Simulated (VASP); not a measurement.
# Find the fault: AlCo, density of states at the Fermi level

AlCo, Pm-3m (no. 221), 2 atoms in the cell. LDA, density of states on a second, denser mesh; PAW potentials Co, Al (LDA set).

The run ends normally, but its results are wrong: Fermi level on the dense mesh 27.125 in place of 10.752 eV; states at the Fermi level 0.4501 in place of 0.3573 states/eV/atom.

The input:

INCAR:
```
  PREC = Accurate
  ENCUT = 400
  EDIFF = 1E-6
  ISMEAR = -5
  SIGMA = 0.05
  LASPH = T
  LREAL = F
  ALGO = Normal
  NELM = 120
  LWAVE = F
  LCHARG = F
  NBANDS = 19
  KPAR = 2
  GGA = CA
  ISPIN = 2
  MAGMOM = 2 0
  LMAXMIX = 4
  NEDOS = 3001
  KSPACING_OPT = 0.16
  KPOINTS_OPT_MODE = 0
```

KPOINTS:
```
Automatic mesh
0
Gamma
  7 7 7
  0 0 0
```

POSCAR:
```
AlCo
1.0
    2.8194032100      0.0000000000      0.0000000000
    0.0000000000      2.8194032100      0.0000000000
    0.0000000000      0.0000000000      2.8194032100
Co Al
1 1
Direct
    0.5000000000      0.5000000000      0.5000000000
    0.0000000000      0.0000000000      0.0000000000
```

Commands:
```
cat potpaw_LDA.64/Co/POTCAR potpaw_LDA.64/Al/POTCAR > POTCAR
mpirun -np 2 vasp_std > vasp.out
```

## Answer

Cause: no diagonalisation on the second mesh. KPOINTS_OPT_MODE = 0 doesn't diagonalise at the extra k points, so their levels aren't eigenvalues.

Changes that mend it:
```
- KPOINTS_OPT_MODE = 0
```

The working inputs serve as the yardstick here. Their own meshes and cutoffs needn't be converged.

Cost: 3 timed runs behind this (inputs of 2 atoms) needed 15 s to 19 min of wall time each, on 2 MPI ranks of Intel Xeon Platinum 8259CL (Skylake/Cascade Lake). Among them: LDA relaxation, 19 min. The hosts were shared with other jobs, which can slow a run.
